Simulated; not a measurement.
**LiHg3 under changes of volume**

One of the cells (22.035 Å³/atom); the others are scaled copies at fixed shape and fractional positions:

```xyz
4
Lattice="-2.2846 2.2846 4.2217 2.2846 -2.2846 4.2217 2.2846 2.2846 -4.2217" Properties=species:S:1:pos:R:3 pbc="T T T"
Hg    0.0000    0.0000    4.2217
Hg    2.2846    0.0000    2.1108
Hg    0.0000    2.2846    2.1108
Li    0.0000    0.0000    0.0000
```

The cell comes from a database or a generator and needn't be the stable form of this composition.

- Program: an electronic-structure code
- Functional: PBE
- Potentials or basis: built-in PAW
- Cutoff: 420 eV (not typed: the program's choice for these potentials)
- k mesh: 8 × 8 × 8
- Occupations: fermi-dirac, width 0.05 eV
- Spin: no spin polarisation

```csv
volume (Å³/atom),energy over the lowest point (meV/atom),pressure (GPa)
20.713,19.20,3.4
21.154,11.19,2.5
21.594,5.58,1.7
22.035,?,?
22.476,0.25,0.4
22.916,0.00,-0.1
23.357,1.06,-0.6
```

Problem. What does the run at 22.035 Å³/atom give?

Solution. Energy over the lowest point 2.04 meV/atom; pressure 1.0 GPa.

Worked out: A Birch-Murnaghan fit of order 3 (a polynomial in V^(-2/3)) to the other rows has its minimum at 22.77 Å³/atom with B0 = V·E''(V) = 26 GPa and B' = 7.0 at fixed shape and positions, which overstates the stiffness. It gives 2.03 meV/atom at 22.035 Å³/atom, against the run's 2.04, and -dE/dV = 1.0 GPa, against 1.0.

Energies are extrapolated to zero smearing.

Time and hardware: 7 timed runs behind this (PBE single point; inputs of 4 atoms) needed 3.2 to 4.5 s of wall time each (median 3.5 s), on 2 threads of AMD EPYC 7B13 (Zen 3). Launch command: `dft run input.yaml --threads 2 --pin off --max-ram 5120MiB --backend cpu --events-out ev --progress --plain --runs-dir out`. The hosts were shared, and the program was a development build.
